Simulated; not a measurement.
GaAs: clamped-ion strain scan

The calculation used an electronic-structure code, DFT r2SCAN, scalar-relativistic, plane waves, PAW. Settings: plane waves to 500 eV, k-mesh 8×8×8 (Γ-centred), Gaussian smearing 0.05 eV. No spin polarisation. Energies are free energies at this smearing, counted from the undisturbed cell; pressure is positive in compression.

The starting cell (as given, not relaxed at this level; it stands at 0.5 GPa):

```
Ga As
1.0
     0.00000    2.82685    2.82685
     2.82685    0.00000    2.82685
     2.82685    2.82685    0.00000
Ga As
1 1
Direct
  0.00000 0.00000 0.00000
  0.75000 0.75000 0.75000
```

The cell is strained by ε times the Voigt pattern (0, 0, 0, 1, 0, 0) (xx, yy, zz, yz, xz, xy; engineering shear) with fractional coordinates fixed.

| ε | ΔE (meV/atom) |
| --- | --- |
| -0.1500 | 130.8 |
| -0.0750 | 32.1 |
| 0.0000 | 0.0 |
| 0.0187 | 2.0 |
| 0.0375 | 8.0 |
| 0.0562 | 18.0 |
| 0.0937 | 50.2 |
| 0.1125 | 72.7 |
| 0.1312 | 99.5 |

**Question.** Predict the stress summed along the pattern (GPa, tension positive) at each point.

**Answer.**
| ε | stress summed along the pattern (GPa, tension positive) |
| --- | --- |
| -0.1500 | -12.42 |
| -0.0750 | -6.06 |
| 0.0000 | 0.00 |
| 0.0187 | 1.50 |
| 0.0375 | 3.01 |
| 0.0562 | 4.52 |
| 0.0937 | 7.60 |
| 0.1125 | 9.18 |
| 0.1312 | 10.78 |

Timing: 9 of the runs behind this (r2SCAN single point; inputs of 2 atoms) needed 21 to 51 s of wall time each (median 35 s), on one thread of AMD EPYC (Zen 3) or Intel Xeon at 2.5 GHz (Skylake/Cascade Lake). Launch command: `dft run input.yaml --threads 1 --pin off --max-ram 2560MiB --backend cpu --events-out ev --progress --plain --runs-dir out`. The hosts were shared, so the times are rough. The program was a development build.
